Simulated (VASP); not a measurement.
# SnS2 (Berndtite-2T) (P-3m1) in VASP: settings compared

The runs below take SnS2 (Berndtite-2T) through single point, with PBE, PBEsol.

Everything below comes from runs of VASP 6.6.1. Logs are shortened: lines on timing, memory, paths and dates and some standing lists are left out, and cuts for length are marked.

## 1. The structure

The structure is trigonal, space group P-3m1 (No. 164). Conventional cell: a = 3.639 Å, b = 3.639 Å, c = 5.868 Å, α = 90.00°, β = 90.00°, γ = 120.00°. Sn (site symmetry -3m) has 6 S at 2.56 Å as nearest neighbours. S (site symmetry 3m) is surrounded by 3 Sn at 2.56 Å.

## 2. Single point, PBE

File run.py:

```python
from ase.calculators.vasp import Vasp
from ase.dft.bandgap import bandgap
from ase.io import read

atoms = read('SnS2.cif')
calc = Vasp(
    directory='calc',
    xc='pbe',
    pp='PBE',
    setups='materialsproject',
    prec='Accurate',
    encut=520,
    ediff=1e-06,
    ismear=0,
    sigma=0.05,
    lreal=False,
    lasph=True,
    nelm=60,
    algo='Normal',
    isif=2,
    lwave=False,
    lcharg=True,
    lelf=True,
    lvhar=True,
    kpts=[8, 8, 5],
    gamma=True,
)
atoms.calc = calc

print('energy (eV):', atoms.get_potential_energy())
print('free energy (eV):', atoms.get_potential_energy(force_consistent=True))
print('forces (eV/A):')
print(atoms.get_forces())
print('stress (eV/A^3, Voigt):', atoms.get_stress())
print('Fermi level (eV):', calc.get_fermi_level())
gap, top, bottom = bandgap(calc)
print('band gap (eV):', gap, 'from (spin, k, band)', top, 'to', bottom)
```

File SnS2.cif:

```cif
data_SnS2
_cell_length_a 3.63900000
_cell_length_b 3.63900000
_cell_length_c 5.86800000
_cell_angle_alpha 90.00000000
_cell_angle_beta 90.00000000
_cell_angle_gamma 120.00000000
_space_group_name_H-M_alt 'P1'
_space_group_name_Hall 'P 1'
_space_group_IT_number 1
loop_
_space_group_symop_operation_xyz
'x,y,z'
loop_
_atom_site_label
_atom_site_type_symbol
_atom_site_symmetry_multiplicity
_atom_site_Wyckoff_symbol
_atom_site_fract_x
_atom_site_fract_y
_atom_site_fract_z
_atom_site_occupancy
Sn1 Sn 1 a 0.0000000000 0.0000000000 0.0000000000 1
S1 S 1 a 0.6666666667 0.3333333333 0.7500000000 1
S2 S 1 a 0.3333333333 0.6666666667 0.2500000000 1
```

Potentials or basis: VASP PAW PBE potentials, release 64 (Sn_d, S).

Command:

```console
$ python run.py
```

The log of the run:

```text
energy (eV): -13.13867444
free energy (eV): -13.13867444
forces (eV/A):
[[-0.          0.          0.        ]
 [ 0.         -0.         -0.24083218]
 [ 0.          0.          0.24083218]]
stress (eV/A^3, Voigt): [-0.02666637 -0.02666637 -0.02451563 -0.         -0.         -0.        ]
Fermi level (eV): 5.00239129
band gap (eV): 1.4757000000000007 from (spin, k, band) (0, np.int64(0), np.int64(12)) to (0, np.int64(32), np.int64(13))
```

OUTCAR:

```text
ENCUT = 520.000000
   EDIFF = 1.00e-06
   GGA = PE
   PREC = Accurate
   ISIF = 2
   ISMEAR = 0
   NELM = 60
   LASPH = .TRUE.
   LREAL = .FALSE.

 ion  position               nearest neighbor table
   1  0.000  0.000  0.000-   2 2.56   3 2.56   3 2.56   2 2.56   2 2.56   3 2.56
   2  0.667  0.333  0.750-   1 2.56   1 2.56   1 2.56
   3  0.333  0.667  0.250-   1 2.56   1 2.56   1 2.56

  LATTYP: Found a hexagonal cell.
 ALAT       =     3.6390000000
 C/A-ratio  =     1.6125309151

  Lattice vectors:

 A1 = (   3.6390000000,   0.0000000000,   0.0000000000)
 A2 = (  -1.8195000000,   3.1514664444,   0.0000000000)
 A3 = (   0.0000000000,   0.0000000000,   5.8680000000)

Analysis of symmetry for initial positions (statically):
=====================================================================
 Subroutine PRICEL returns:
 Original cell was already a primitive cell.

 Routine SETGRP: Setting up the symmetry group for a
 hexagonal supercell.

 Subroutine GETGRP returns: Found 12 space group operations
 (whereof 12 operations were pure point group operations)
 out of a pool of 24 trial point group operations.

The static configuration has the point symmetry D_3d.

Analysis of symmetry for dynamics (positions and initial velocities):
=====================================================================
 Subroutine PRICEL returns:
 Original cell was already a primitive cell.

 Routine SETGRP: Setting up the symmetry group for a
 hexagonal supercell.

 Subroutine GETGRP returns: Found 12 space group operations
 (whereof 12 operations were pure point group operations)
 out of a pool of 24 trial point group operations.

The dynamic configuration has the point symmetry D_3d.

 Subroutine INISYM returns: Found 12 space group operations
 (whereof 12 operations are pure point group operations),
 and found     1 'primitive' translations

----------------------------------------------------------------------------------------

                                     Primitive cell

  volume of cell :      67.2953

  direct lattice vectors                    reciprocal lattice vectors
     3.639000000  0.000000000  0.000000000     0.274800769  0.158656298  0.000000000
    -1.819500000  3.151466444  0.000000000     0.000000000  0.317312596  0.000000000
     0.000000000  0.000000000  5.868000000     0.000000000  0.000000000  0.170415815

  length of vectors
     3.639000000  3.639000000  5.868000000     0.317312596  0.317312596  0.170415815

  position of ions in fractional coordinates (direct lattice)
     0.000000000  0.000000000  0.000000000
     0.666666667  0.333333333  0.750000000
     0.333333333  0.666666667  0.250000000

  ion indices of the primitive-cell ions
   primitive index   ion index
                 1           1
                 2           2
                 3           3

----------------------------------------------------------------------------------------

 KPOINTS: KPOINTS created by Atomic Simulation Env

Automatic generation of k-mesh.
 Grid dimensions read from file:
 generate k-points for:    8    8    5

 Generating k-lattice:

  Cartesian coordinates                     Fractional coordinates (reciprocal lattice)
     0.034350096  0.019832037  0.000000000     0.125000000  0.000000000  0.000000000
     0.000000000  0.039664075  0.000000000     0.000000000  0.125000000  0.000000000
     0.000000000  0.000000000  0.034083163     0.000000000  0.000000000  0.200000000

  Length of vectors
     0.039664075  0.039664075  0.034083163

  Shift w.r.t. Gamma in fractional coordinates (k-lattice)
     0.000000000  0.000000000  0.000000000

 Subroutine IBZKPT returns following result:
 ===========================================

 Found     40 irreducible k-points:

 Following reciprocal coordinates:
            Coordinates               Weight
  0.000000  0.000000  0.000000      1.000000
  0.125000  0.000000  0.000000      6.000000
  0.250000  0.000000  0.000000      6.000000
  0.375000 -0.000000  0.000000      6.000000
  0.500000  0.000000  0.000000      3.000000
  0.125000  0.125000  0.000000      6.000000
[... 32 lines left out ...]
  0.250000  0.250000  0.400000     12.000000
  0.375000  0.250000  0.400000     12.000000
   k-points           NKPTS =     40   k-points in BZ     NKDIM =     40   number of bands    NBANDS=     17
   number of dos      NEDOS =    301   number of ions     NIONS =      3
   total plane-waves  NPLWV =  37632
   dimension x,y,z NGX =    28 NGY =   28 NGZ =   48
   dimension x,y,z NGXF=    56 NGYF=   56 NGZF=   96
   ions per type =               1   2
   NGX,Y,Z   is equivalent  to a cutoff of  12.79, 12.79, 13.60 a.u.
   NGXF,Y,Z  is equivalent  to a cutoff of  25.58, 25.58, 27.20 a.u.
 SYSTEM =  unknown system
   PREC   = accura    normal or accurate (medium, high low for compatibility)
   ISTART =      0    job   : 0-new  1-cont  2-samecut
   ICHARG =      2    charge: 1-file 2-atom 10-const
   ISPIN  =      1    spin polarized calculation?
   LNONCOLLINEAR =      F non collinear calculations
   LSORBIT =      F    spin-orbit coupling
   LASPH  =      T    aspherical Exc in radial PAW
   ENCUT  =  520.0 eV  38.22 Ry    6.18 a.u.   6.77  6.77 10.91*2*pi/ulx,y,z
   NELM   =     60;   NELMIN=  2; NELMDL= -5     # of ELM steps
   EDIFF  = 0.1E-05   stopping-criterion for ELM
   LREAL  =      F    real-space projection
   EDIFFG = 0.1E-04   stopping-criterion for IOM
   NSW    =      0    number of steps for IOM
   IBRION =     -1    ionic relax: 0-MD 1-quasi-New 2-CG
   NFREE  =      0    steps in history (QN), initial steepest desc. (CG)
   ISIF   =      2    stress and relaxation
   ISYM   =      2    0-nonsym 1-usesym 2-fastsym
   POTIM  = 0.5000    time-step for ionic-motion
   TEBEG  =    0.0;   TEEND  =   0.0 temperature during run
   PSTRESS=    0.0 pullay stress
   NELECT =      26.0000    total number of electrons
   NUPDOWN=      -1.0000    fix difference up-down
   EMIN   =  10.00;   EMAX   =-10.00  energy-range for DOS
   EFERMI =   0.00;   METHOD = LEGACY
   ISMEAR =     0;   SIGMA  =   0.05  broadening in eV -4-tet -1-fermi 0-gaus
   EFERMI_NEDOS =   21; number of points for ismear=-14 and -15
   IALGO  =     38    algorithm
   IMIX   =      4    mixing-type and parameters
     AMIX     =   0.40;   BMIX     =  1.00
     AMIX_MAG =   1.60;   BMIX_MAG =  1.00
  volume/ion in A,a.u.               =      22.43       151.38
  Fermi-wavevector in a.u.,A,eV,Ry     =   1.192352  2.253218 19.343434  1.421702
  Thomas-Fermi vector in A             =   2.328392
   LORBIT       =      0    0 simple, 1 ext, 2 COOP (PROOUT), +10 PAW based schemes
   GGA     = PE    functional components
   LHFCALC =     F    Hartree Fock is set to
   AEXX    =    0.0000 exact exchange contribution
   IVDW    =     0    specifies the selected vdW correction
   LEPSILON=     F    determine dielectric tensor
   LRPA    =     F    only Hartree local field effects (RPA)
 non-spin polarized calculation
 Gauss-broadening in eV      SIGMA  =   0.05
  energy-cutoff  :      520.00
  volume of cell :       67.30
 maximum number of plane-waves:      1840
 NGX is ok and might be reduce to    28
   NGX = 13   NGY = 13   NGZ = 21

 number of electron      26.0000007 magnetization

 Free energy of the ion-electron system (eV)
  ---------------------------------------------------
  ext. energy  EPLUGINS =         0.00000000
  ---------------------------------------------------
  free energy    TOTEN  =       -13.13867444 eV

  energy without entropy =      -13.13867444  energy(sigma->0) =      -13.13867444

 E-fermi :   5.0024     XC(G=0):  -9.6607

 val. band max:        4.7950745105   @ k =   0.0000   0.0000   0.0000
 cond. band min:       6.2707637642   @ k =   0.5000   0.0000   0.4000
 fundamental gap:      1.4756892537
 Fermi energy:         5.0023912906

 k-point     1 :       0.0000    0.0000    0.0000
  band No.  band energies     occupation
      1     -16.1446      2.00000
      2     -16.1446      2.00000
      3     -16.1002      2.00000
      4     -16.0717      2.00000
      5     -16.0717      2.00000
      6      -9.0627      2.00000
[... 9 lines left out ...]
     16      10.2600      0.00000
     17      10.2600      0.00000
[... 763 lines left out ...]
      1     -16.1888      2.00000
      2     -16.1489      2.00000
      3     -16.0852      2.00000
      4     -16.0588      2.00000
      5     -16.0446      2.00000
      6      -6.6989      2.00000
[... 9 lines left out ...]
     16      10.4737      0.00000
     17      11.8344      0.00000

------------------------ aborting loop because EDIFF is reached ----------------------------------------

  FORCE on cell =-STRESS in cart. coord.  units (eV):
  Direction    XX          YY          ZZ          XY          YZ          ZX
  --------------------------------------------------------------------------------------
  -------------------------------------------------------------------------------------
  Total        1.7945213      1.7945213      1.6497865      0.0000000      0.0000000      0.0000000
  in kB       42.7242413     42.7242413     39.2783730      0.0000000      0.0000000      0.0000000
  external PRESSURE =      41.5756185 kB  Pullay stress =       0.0000000 kB

 VOLUME and BASIS-vectors are now :
 -----------------------------------------------------------------------------
  energy-cutoff  :      520.00
  volume of cell :       67.30
      direct lattice vectors                 reciprocal lattice vectors
     3.639000000  0.000000000  0.000000000     0.274800769  0.158656298  0.000000000
    -1.819500000  3.151466444  0.000000000     0.000000000  0.317312596  0.000000000
     0.000000000  0.000000000  5.868000000     0.000000000  0.000000000  0.170415815

 POSITION                                       TOTAL-FORCE (eV/Angst)
 -----------------------------------------------------------------------------------
      0.00000      0.00000      0.00000        -0.000000      0.000000      0.000000
      1.81950      1.05049      4.40100         0.000000     -0.000000     -0.240832
     -0.00000      2.10098      1.46700         0.000000      0.000000      0.240832
 -----------------------------------------------------------------------------------
    total drift:                               -0.000000     -0.000000     -0.000000

  FREE ENERGIE OF THE ION-ELECTRON SYSTEM (eV)
  ---------------------------------------------------
  free  energy   TOTEN  =       -13.1386744377 eV

  energy  without entropy=      -13.1386744377  energy(sigma->0) =      -13.13867444
```

INCAR:

```text
ENCUT = 520.000000
SIGMA = 0.050000
EDIFF = 1.00e-06
ALGO = Normal
GGA = PE
PREC = Accurate
ISIF = 2
ISMEAR = 0
NELM = 60
LASPH = .TRUE.
LCHARG = .TRUE.
LELF = .TRUE.
LVHAR = .TRUE.
LWAVE = .FALSE.
LREAL = .FALSE.
```

Run time: 49 s. Hardware: 1 thread of Intel Xeon Platinum 8559C (Emerald Rapids), shared host; peak memory 0.2 GiB.

Results:

| Item | Value |
| --- | --- |
| Free energy | -13.1387 eV |
| Pressure | 4.2 GPa |
| Largest force | 0.241 eV/Å |
| Band gap on the k mesh | 1.48 eV, indirect (least direct gap 1.95 eV) |

Forces in eV/Å, atoms in the order of the input:
```
Sn   0.000  0.000  0.000
S    0.000  0.000 -0.241
S    0.000  0.000  0.241
```

Caveat: spin-orbit coupling is left out, which moves the levels of the heavy elements; an odd mesh through Γ misses points on the zone boundary, where band edges often lie; this functional lacks dispersion, which binds the layers, so the pressure and a relaxed spacing across them are unreliable.

[end of part 1 of 2]
